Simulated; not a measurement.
# Two runs on BN

The cell is COD entry 9008834, as deposited and not checked against the literature; nothing was relaxed.

First run: DFT, LDA, all-electron LAPW, scalar-relativistic.

Command: `dft run input.yaml --threads 1 --pin off --max-ram 2048MiB --backend cpu --events-out ev --progress --plain --runs-dir out` The run took 12 s on 1 thread of AMD EPYC 7R43 64-Core Processor (Zen 3), with other jobs on the host, peak memory 0.3 GiB.

```yaml
crystal:
  lattice:
    - [0.0, 1.8075, 1.8075]
    - [1.8075, 0.0, 1.8075]
    - [1.8075, 1.8075, 0.0]
  atoms:
    - { symbol: B, position: [0.0, 0.0, 0.0] }
    - { symbol: "N", position: [0.75, 0.75, 0.75] }
kpoints:
  mp_grid: { grid: [13, 13, 13] }
  band_path:
    path:
      - [0.0, 0.0, 0.0]
      - [-0.5, -0.5, 0.0]
      - [-0.375, -0.375, 0.25]
      - [-0.375, 0.0, 0.375]
      - [0.0, 0.0, 0.0]
      - [0.0, 0.0, 0.5]
      - [-0.5, -0.25, 0.25]
      - [-0.5, -0.5, 0.0]
    npoints: 5
scf:
  occupations: { method: fermi_dirac, width: 0.03 }
hamiltonian:
  xc: lda
  pseudopotentials: { kind: all_electron, lapw: { basis_error: 0.001 } }
output:
  forces: true
  stress: true
  eigenvalues: true
```

Result: converged; pressure -10.85 GPa; gap on the k mesh 4.43 eV (the mesh can miss the band edges); 7 SCF iterations.

The input is then changed:

```diff
@@ -8,5 +8,5 @@
     - { symbol: "N", position: [0.75, 0.75, 0.75] }
 kpoints:
-  mp_grid: { grid: [13, 13, 13] }
+  mp_grid: { grid: [13, 13, 13], shift: [0.5, 0.5, 0.5] }
   band_path:
     path:
@@ -22,4 +22,6 @@
 scf:
   occupations: { method: fermi_dirac, width: 0.03 }
+  mixing: { preconditioner: ldos }
+  convergence: { dr2_threshold: 1.0e-05 }
 hamiltonian:
   xc: lda
```

Q: What does the second run give?

A: It converged; energy at zero smearing 0.0 meV/atom from the first run; pressure -10.84 GPa; gap on the k mesh 4.52 eV (the mesh can miss the band edges); 5 SCF iterations.
